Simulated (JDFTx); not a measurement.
An input for JDFTx 1.7.0 (patched build) (SiF4):

Contents of SiF4.in:

```
include SiF4.lattice
coords-type Lattice
include SiF4.ionpos

ion-species pseudo/Si.upf
ion-species pseudo/F.upf
elec-cutoff 50 400
elec-ex-corr gga-PBEsol
kpoint-folding 3 3 3
elec-smearing Fermi 0.0018374661
elec-n-bands 23
electronic-SCF nIterations 100 energyDiffThreshold 1e-09
electronic-minimize nIterations 30 energyDiffThreshold 1e-7
converge-empty-states yes
forces-output-coords Cartesian

dump-name run.$VAR
dump End Ecomponents EigStats BandEigs Kpoints Forces Stress
```

SiF4.lattice

```
lattice \
   -5.0555002084     5.1067416063     5.0607038149 \
    5.0462469566    -5.0180683243     5.0232719309 \
    5.1377204157     5.1607831814    -5.1095418024
```

File SiF4.ionpos:

```
ion Si     0.0189950400     0.0063386800     0.9794644900 1
ion F      0.3275004400     0.3414901400     0.3279582700 1
ion F      0.6465411500     0.9951784100     0.9954250800 1
ion F      0.9951132800     0.9460835900     0.6302816400 1
ion F      0.0118500900     0.7109091800     0.0668705200 1
```

Potentials or basis: SG15-PBE-1.2 with smoothed tails.

Run with:

```console
$ jdftx -c 1 -i SiF4.in -o SiF4.out
```

Q: What does the program do with it?

A: The run stopped without a result. It printed:

Output:

```text
*************** JDFTx 1.7.0 (patched build) ***************

Input parsed successfully to the following command list (including defaults):
[... the input with its defaults ...]

---------- Setting up symmetries ----------

Found 2 point-group symmetries of the bravais lattice
Found 1 space-group symmetries with basis
Applied RMS atom displacement 0 bohrs to make symmetries exact.
[... 47 lines left out ...]

WARNING: Si #0 and F #0 are closer than the vector-sum of their core radii.
WARNING: Si #0 and F #1 are closer than the vector-sum of their core radii.
WARNING: Si #0 and F #2 are closer than the vector-sum of their core radii.
WARNING: Si #0 and F #3 are closer than the vector-sum of their core radii.
WARNING: F #0 and Si #0 are closer than the vector-sum of their core radii.
WARNING: F #1 and Si #0 are closer than the vector-sum of their core radii.
WARNING: F #2 and Si #0 are closer than the vector-sum of their core radii.
WARNING: F #3 and Si #0 are closer than the vector-sum of their core radii.

Atoms are too close, have overlapping pseudopotential cores.

Failed.
```

Time and hardware: the PBEsol single point behind this (5 atoms in its input) lasted 0.3 s of wall time on one thread of Intel Xeon Platinum 8259CL (Skylake/Cascade Lake). The host was shared, so the time is rough.
